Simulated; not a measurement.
## CuAgO₂: what symmetry allows forces and stress to be

```yaml
crystal:
  lattice:
    - [3.18712, -1.46026, 0.01506]
    - [3.18060, 1.44617, 0.00846]
    - [-1.87911, -0.00892, 5.75421]
  atoms:
    - { symbol: Cu, position: [0.50000, 0.50000, 0.50000] }
    - { symbol: Ag, position: [0.00000, 0.00000, 0.00000] }
    - { symbol: O, position: [0.27898, 0.07633, 0.69225] }
    - { symbol: O, position: [0.72102, 0.92367, 0.30775] }
```

Level of theory: DFT PBEsol, scalar-relativistic, plane waves, PAW.

Settings: cutoff 420 eV, Γ-centred mesh 16×16×8 on the computed 4-atom cell, Gaussian smearing of 0.10 eV; no spin polarisation.

This distorted cell has space group P-1, with 2 operations.

Problem. Without a calculation: in which directions can each atom feel a force?

Solution. A force must be left unchanged by every operation that keeps its atom in place, so it lies in the space that those operations leave fixed. Atoms that the group maps onto each other feel forces of one size.
```tsv
atom	site symmetry	operations at the site	equivalent to atom	allowed force (Cartesian)
Cu1	-1	2	1	none
Ag2	-1	2	2	none
O3	1	1	3	any direction
O4	1	1	3	any direction
```

That leaves 3 independent force components of 12. A relaxation in this cell that keeps the symmetry moves the atoms in these directions alone.

Problem. And the stress tensor?

Solution. It must be invariant under the point group, which leaves 6 independent components.

Problem. Do the computed values obey this?

Solution. Yes. Forces (eV/Å):
```
Cu1  0.000  0.000  0.000
Ag2  0.000  0.000  0.000
O3  -0.529  1.157  0.508
O4   0.529 -1.157 -0.508
```

Stress (GPa, compression positive, xx yy zz yz xz xy): -14.52 -9.76 -14.84 8.11 -0.03 6.21. The program imposes the same operations on density, forces and stress, so this confirms the analysis and is no independent test of the calculation.

Spin polarisation was left out, and a magnetic state may lie lower.

Cost: 1 run of about 1.7 core-minutes, on Arm Neoverse V2 (shared hosts).